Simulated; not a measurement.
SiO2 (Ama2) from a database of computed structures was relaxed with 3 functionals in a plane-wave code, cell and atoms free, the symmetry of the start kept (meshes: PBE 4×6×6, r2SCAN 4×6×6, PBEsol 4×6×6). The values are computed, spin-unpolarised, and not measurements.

The PBE result:
Space group Ama2 (No. 40). a = 8.393 Å, b = 8.892 Å, c = 5.054 Å, α = 90.00°, β = 90.00°, γ = 90.00°

| atom | site | symmetry | x | y | z |
| --- | --- | --- | --- | --- | --- |
| Si | 8c | 1 | 0.9374 | 0.3351 | 0.9955 |
| O | 4a | ..2 | 0.0000 | 0.0000 | 0.4025 |
| O | 8c | 1 | 0.5395 | 0.2177 | 0.7523 |
| O | 4b | m.. | 0.2500 | 0.1586 | 0.5751 |

Space group Ama2 (No. 40), orthorhombic; a = 8.393 Å, b = 8.892 Å, c = 5.054 Å in the conventional setting, 15.71 Å³ an atom. Si is surrounded by 4 O at 1.62–1.63 Å; O is surrounded by 2 Si at 1.63 Å; O is surrounded by 2 Si at 1.62 Å.

Question: Order the functionals by the relaxed volume, smallest first.
A. PBEsol
B. r2SCAN
C. PBE

Answer: B (15.12 Å³/atom), A (15.39 Å³/atom), C (15.71 Å³/atom).

Question: What lattice does PBEsol give?

Answer: a = 8.335 Å, b = 8.837 Å, c = 5.013 Å; the volume differs by -2.1 % from PBE's. Si has 4 O at 1.62 Å; O has 2 Si at 1.62 Å (further sites aren't listed).

Question: How does the cell change with r2SCAN?

Answer: a = 8.296 Å, b = 8.790 Å, c = 4.977 Å; the volume differs by -3.8 % from PBE's. Si is surrounded by 4 O at 1.61 Å; O is surrounded by 2 Si at 1.61 Å (further sites aren't listed).

Question: Held at the r2SCAN cell, what mean stress does PBE find, and does its sign point to its own minimum?

Answer: Yes. PBE +4.36 GPa, and its relaxed volume is +3.9 % from r2SCAN's. Compression counts positive, so a positive stress asks for a larger cell.

Wall-clock times with 12 atoms in the input: PBE band structure, 2.6 s; PBEsol relaxation, 4.6 s; r2SCAN relaxation, 6.1 s; PBE relaxation, 11 s. They ran on one NVIDIA H100 GPU, with 2 threads of AMD EPYC 7R13 (Zen 3). The times give a sense of scale, and aren't a controlled comparison. The hosts were shared, so the times are rough. The program was a development build.
